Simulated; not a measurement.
The system is NiI2.

```
I Ni
1.0
     1.94600    1.12352    6.54467
    -1.94600    1.12352    6.54467
     0.00000   -2.24705    6.54467
I Ni
2 1
Direct
  0.75000 0.75000 0.75000
  0.25000 0.25000 0.25000
  0.00000 0.00000 0.00000
```

Program: an electronic-structure code. Alike in all runs: task band structure; potentials or basis built-in PAW; spin collinear, ferromagnetic start; cell as given; k mesh 8 × 8 × 8; cutoff (eV) 420; smearing fermi-dirac 0.05 eV.

Q: Order these runs on this cell by their pressure, lowest first.
A. level LDA
B. level RPBE
C. level BLYP

A: A (-5.6 GPa), B (1.9 GPa), C (3.5 GPa).

Caveats: the PAW data sets come from PBE, with cores solved anew for the run's functional, which leaves a small shift of forces and pressure.

Runs at the PBE level aren't shown here.

Time and hardware: 3 timed runs behind this (inputs of 3 atoms) needed 53 s to 1.7 min of wall time each, on 2 threads of Intel Xeon at 2.5 GHz (Skylake/Cascade Lake). The hosts were shared, and the program was a development build.
